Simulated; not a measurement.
# Na2S: what symmetry allows forces and stress to be

```xyz
3
Lattice="0.0000 3.2038 3.2038 3.1385 0.0653 3.1385 3.2038 3.2038 0.0000" Properties=species:S:1:pos:R:3 pbc="T T T"
Na    1.5047    1.6991    1.5047
Na    4.8699    4.7415    4.8699
S    -0.0323    0.0323   -0.0323
```

Level of theory: DFT PBEsol, scalar-relativistic, plane waves, PAW.

Plane waves to 420 eV, a k mesh through Γ of 8×8×8 on the computed 3-atom cell and Gaussian smearing (0.02 eV); no spin polarisation.

This distorted cell has space group R3m, with 6 operations.

Question: Without a calculation: in which directions can each atom feel a force?

Answer: A force must be left unchanged by every operation that keeps its atom in place, so it lies in the space that those operations leave fixed. Atoms that the group maps onto each other feel forces of one size.
```csv
atom,site symmetry,operations at the site,equivalent to atom,allowed force (Cartesian)
Na1,3m,6,1,"along (0.58, -0.58, 0.58)"
Na2,3m,6,2,"along (0.58, -0.58, 0.58)"
S3,3m,6,3,"along (0.58, -0.58, 0.58)"
```

That leaves 3 independent force components of 9, tied by 1 condition that the forces sum to zero, so 2 remain. A relaxation in this cell that keeps the symmetry moves the atoms in these directions alone.

Question: And the stress tensor?

Answer: It must be invariant under the point group, which leaves 2 independent components: xx = yy, xx = zz, yy = zz, yz = xy. Further linear relations between components hold in this frame.

Question: Do the computed values obey this?

Answer: Yes. Forces (eV/Å):
```
Na1  0.187 -0.187  0.187
Na2 -0.299  0.299 -0.299
S3   0.113 -0.113  0.113
```

Stress (GPa, compression positive, xx yy zz yz xz xy): 2.77 2.77 2.77 0.63 -0.63 0.63. The program imposes the same operations on density, forces and stress, so this confirms the analysis and is no independent test of the calculation.

Cost: the PBEsol single point behind this (3 atoms in its input) took 4.1 s of wall time on one thread (processor not recorded). The program was a development build.
